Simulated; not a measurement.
Runs of the program on HfPd. It takes space group Pm-3m (No. 221, cubic). Conventional cell: a = 3.306 Å, b = 3.306 Å, c = 3.306 Å, α = 90.00°, β = 90.00°, γ = 90.00°. Around Hf (site symmetry m-3m) lie 8 Pd at 2.86 Å. Around Pd (site symmetry m-3m) lie 8 Hf at 2.86 Å. The cell comes from a database or a generator and needn't be the stable form of this composition.

```csv
task,level,potentials or basis,spin,cell,k mesh,cutoff (eV),pressure (GPa),relaxed volume (Å³/atom)
band structure,LDA,"all-electron LAPW, relativistic spinors","SOC, no magnetisation",as given,6 × 6 × 6,256,(c),-
band structure,RPBE,"all-electron LAPW, scalar-relativistic",off,as given,8 × 8 × 8,255,7.4,-
relaxation of cell and atoms,LDA,"all-electron LAPW, scalar-relativistic",off,relaxed,8 × 8 × 8,-,0.0,17.27
relaxation of cell and atoms,RPBE+D3(BJ),"all-electron LAPW, scalar-relativistic",off,relaxed,8 × 8 × 8,-,0.0,15.44
relaxation of cell and atoms,revPBE+D4,"all-electron LAPW, scalar-relativistic",off,relaxed,8 × 8 × 8,-,0.0,(b)
relaxation of cell and atoms,revPBE+D3(BJ),"all-electron LAPW, scalar-relativistic",off,relaxed,8 × 8 × 8,-,0.0,17.70
elastic constants,PBEsol,"all-electron LAPW, scalar-relativistic",off,as given,6 × 6 × 6,275,-2.9,-
relaxation of cell and atoms,BLYP,"all-electron LAPW, scalar-relativistic",off,relaxed,8 × 8 × 8,-,0.0,(a)
```

Alike in all rows: smearing fermi-dirac 0.05 eV; basis error allowed 0.001 eV/atom.

Task: Estimate the missing entries.

Result: (a) 19.23; (b) 18.28; (c) -7.7.

Caveats: the k mesh is thin for a metal, which can move the energy by tens of meV per atom (some runs); a metal's response needs a denser mesh (some runs); the elastic tensor has a negative eigenvalue, so either the cell is unstable as it stands or the mesh is too thin (some runs).

The runs don't all hold the same shells in valence.

Runs at the PBE level aren't shown here.

Cost: 8 timed runs behind this (inputs of 2 atoms) needed 16 s to 1.8 min of wall time each (median 52 s), on one thread of Intel Xeon 6975P-C (Granite Rapids) or Intel Xeon Platinum 8488C (Sapphire Rapids). For example: RPBE band structure, 16 s; revPBE+D4 cell relaxation, 36 s; RPBE+D3(BJ) cell relaxation, 51 s; LDA cell relaxation, 52 s; PBEsol elastic-constant run, 60 s; LDA band structure with spin-orbit coupling, 1.8 min. The times give a sense of scale, and aren't a controlled comparison. The hosts were shared with other jobs. The program was a development build.
